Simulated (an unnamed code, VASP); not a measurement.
Given: the input of a run of the unnamed code on NaCl7.

File input.yaml:

```yaml
crystal:
  lattice:
    - [5.94494117, 0.0, 0.0]
    - [0.0, 5.94494117, 0.0]
    - [0.0, 0.0, 5.94494117]
  atoms:
    - { symbol: Cl, position: [0.82890273, 0.5, 0.0] }
    - { symbol: Cl, position: [0.17109727, 0.5, 0.0] }
    - { symbol: Cl, position: [0.5, 0.0, 0.82890273] }
    - { symbol: Cl, position: [0.5, 0.0, 0.17109727] }
    - { symbol: Cl, position: [0.0, 0.82890273, 0.5] }
    - { symbol: Cl, position: [0.0, 0.17109727, 0.5] }
    - { symbol: Cl, position: [0.5, 0.5, 0.5] }
    - { symbol: Na, position: [0.0, 0.0, 0.0] }
hamiltonian:
  xc: pbe
  pseudopotentials: { kind: paw }
kpoints:
  mp_grid: { grid: [5, 5, 5] }
scf:
  occupations: { method: gaussian, width: 0.02 }
output:
  forces: true
  stress: true
  eigenvalues: true
```

Potentials or basis: unnamed-code PAW.

The run is started by

```sh
$ dft run input.yaml --threads 4 --pin off --max-ram 11264MiB --backend cpu --events-out ev --progress --plain --runs-dir out
```

Translate it to VASP 6.6.1. Potentials there: VASP PAW PBE potentials, release 54 (Cl, Na_pv).

As run (the cutoff follows the program's own potentials):

The input run.py:

```python
from ase.calculators.vasp import Vasp
from ase.dft.bandgap import bandgap
from ase.io import read

atoms = read('POSCAR')
calc = Vasp(
    directory='calc',
    xc='pbe',
    pp='PBE',
    setups='recommended',
    pp_version='54',
    prec='Accurate',
    encut=520,
    ediff=1e-06,
    ismear=0,
    sigma=0.02,
    lreal=False,
    lasph=True,
    nelm=80,
    algo='Normal',
    isif=2,
    lwave=False,
    lcharg=False,
    kpts=[5, 5, 5],
    gamma=True,
    nbands=38,
)
atoms.calc = calc

print('energy (eV):', atoms.get_potential_energy())
print('free energy (eV):', atoms.get_potential_energy(force_consistent=True))
print('forces (eV/A):')
print(atoms.get_forces())
print('stress (eV/A^3, Voigt):', atoms.get_stress())
print('Fermi level (eV):', calc.get_fermi_level())
gap, top, bottom = bandgap(calc)
print('band gap (eV):', gap, 'from (spin, k, band)', top, 'to', bottom)
```

The input POSCAR:

```
NaCl7
1.0
    5.9449411700      0.0000000000      0.0000000000
    0.0000000000      5.9449411700      0.0000000000
    0.0000000000      0.0000000000      5.9449411700
Cl Na
7 1
Direct
    0.8289027300      0.5000000000      0.0000000000
    0.1710972700      0.5000000000      0.0000000000
    0.5000000000      0.0000000000      0.8289027300
    0.5000000000      0.0000000000      0.1710972700
    0.0000000000      0.8289027300      0.5000000000
    0.0000000000      0.1710972700      0.5000000000
    0.5000000000      0.5000000000      0.5000000000
    0.0000000000      0.0000000000      0.0000000000
```

Potentials or basis: VASP PAW PBE potentials, release 54 (Cl, Na_pv).

The run is started by

```console
$ python run.py
```

Both were run:

|  | VASP | unnamed code | unnamed code less VASP |
| --- | --- | --- | --- |
| gap on the k mesh at the Fermi level (eV) | 0.53 | 0.51 | -0.014 |
| least direct gap on the mesh (eV) | 0.65 | 0.63 | -0.014 |
| pressure (GPa) | 1.4 | 1.7 | +0.31 |
| rms of the force components (eV/Å) | 0.133 | 0.217 | +0.0835 |

Atom by atom the forces differ by 0.083 eV/Å (rms over components). The two sets of potentials don't hold the same shells in valence.

Caveats: an odd mesh through Γ misses points on the zone boundary, where band edges often lie (VASP); odd divisions of the mesh miss points on the zone boundary, where band edges often lie, so the gap on the mesh can be too wide (unnamed code). Expect the measured gap to be larger: semilocal functionals such as PBE lack the derivative discontinuity.

Run times:

|  | unnamed code | VASP |
| --- | --- | --- |
| wall time | 2.2 s | not given |
| run on | 4 threads | 1 core |
| processor | Arm Neoverse V1 | Intel Xeon Platinum 8259CL (Skylake/Cascade Lake) |
| launch command | `dft run input.yaml --threads 4 --pin off --max-ram 11264MiB --backend cpu --events-out ev --progress --plain --runs-dir out` | `python run.py` |

Each run was timed once on a shared host, so it is rough. A time includes anything else that the run computed. The unnamed code was a development build.
